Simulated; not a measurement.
# ScB12, one structure, two calculations

Cell: a COD entry whose atoms were relaxed with PBE, the cell held.

Space group Fm-3m (No. 225); a = 7.4020 Å.

```
site  Wyckoff  site symmetry       x       y       z
  Sc       4a           m-3m  0.0000  0.0000  0.0000
   B      48i           m.m2  0.5000  0.6693  0.6693
```

One atom of each set is listed; the run and its k-mesh use a cell of 13 atoms with edges of 5.23, 5.23, 5.23 Å.

First run. Computed with an electronic-structure code: DFT, PBE, plane waves and PAW, scalar-relativistic, 420 eV cutoff, Γ-centred 8×8×8 k-points, Fermi–Dirac smearing 0.05 eV.

```csv
site,V_zz (10²¹ V/m²),η
B,1.27,0.88
```

Second run. The same atoms and settings, except that the functional is r2SCAN and the cutoff is 500 eV.

(1) What does the second run give?

## Answers

(1) 

| site | V_zz | η | change of V_zz |
| --- | --- | --- | --- |
| B | 1.28 | 0.89 | +0.01 |

No V_zz moves by more than 0.01. Sites without a gradient aren't listed.

With no gap above 0.1 eV, as in a metal, the gradients can converge slowly in k.

Of two timed runs behind this (inputs of 13 atoms), the shorter needed 21 s of wall time and the longer 22 s, on one thread of Arm Neoverse V1. The hosts were shared with other jobs. The program was a development build.
